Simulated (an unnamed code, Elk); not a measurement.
**Deep levels in Si₂Mo**

```
Si Mo
1.0
    -1.60000    1.60000    3.93050
     1.60000   -1.60000    3.93050
     1.60000    1.60000   -3.93050
Si Mo
2 1
Direct
  0.33300 0.33300 0.00000
  0.66700 0.66700 0.00000
  0.00000 0.00000 0.00000
```

Atoms are numbered in the order listed.

The cell is COD entry 1010282, as deposited and not checked against the literature; nothing was relaxed. It is an old determination, and later ones may differ.

These are results of DFT, PBE, all-electron APW+lo, Dirac cores, scalar-relativistic bands in Elk 11.2.3 with local patches, not measurements.

Numerical set-up: a Γ-centred 14×14×14 k mesh, Fermi–Dirac smearing of 0.0272 eV, R·Kmax = 8 on the mean sphere radius, lmax = 10, no spin polarisation; local orbitals for empty d or f shells were added to the species files; the unnamed code's LAPW agrees with Elk's plain run of this crystal in finding no gap (where the two part, Elk's levels and gaps are left out).

Levels are Kohn–Sham eigenvalues in eV below the Fermi level. Cores are solved by the Dirac equation on point nuclei, without Breit or QED terms; the bands are scalar-relativistic. These are initial-state values: measured binding energies are usually larger (except deep s levels of the heaviest atoms), while splittings and shifts carry over better.

Si1 (sphere radius 2.08 bohr, 11.99 e inside): 1s 1780.72, 2s 134.50, 2p1/2 90.98, 2p3/2 90.33
Mo3 (sphere radius 2.46 bohr, 40.32 e inside): 1s 19809.8, 2s 2794.4, 2p1/2 2570.4, 2p3/2 2463.8, 3s 472.79, 3p1/2 387.55, 3p3/2 370.01, 3d3/2 219.38, 3d5/2 216.06

**Question.** What are the spin–orbit splittings of the core shells of Si1?

**Answer.** 2p 0.65 eV.

Shifts from these values (positive: deeper below the Fermi level) under changes of the run:

```csv
change,Si1 1s (eV),Si1 2p3/2 (eV),Mo3 1s (eV),Mo3 3d5/2 (eV)
functional AM05,-6.80,-0.18,-25.65,+0.04
volume scaled by 0.96,-0.09,-0.06,-0.15,-0.12
volume scaled by 0.99,-0.02,-0.01,-0.03,-0.03
volume scaled by 1.02,+0.04,+0.03,+0.07,+0.06
volume scaled by 1.06,+0.12,+0.08,+0.19,+0.16
volume scaled by 0.94,-0.14,-0.09,-0.22,-0.19
volume scaled by 0.98,-0.04,-0.03,-0.07,-0.06
volume scaled by 1.01,+0.02,+0.01,+0.03,+0.03
volume scaled by 1.04,+0.08,+0.05,+0.13,+0.11
```

Wall times with 3 atoms in the input: unnamed code, 2.1 min, on one thread of various Arm Neoverse and Intel Xeon processors. Time covers all that its run computed. The hosts were shared, and the unnamed code was a development build.
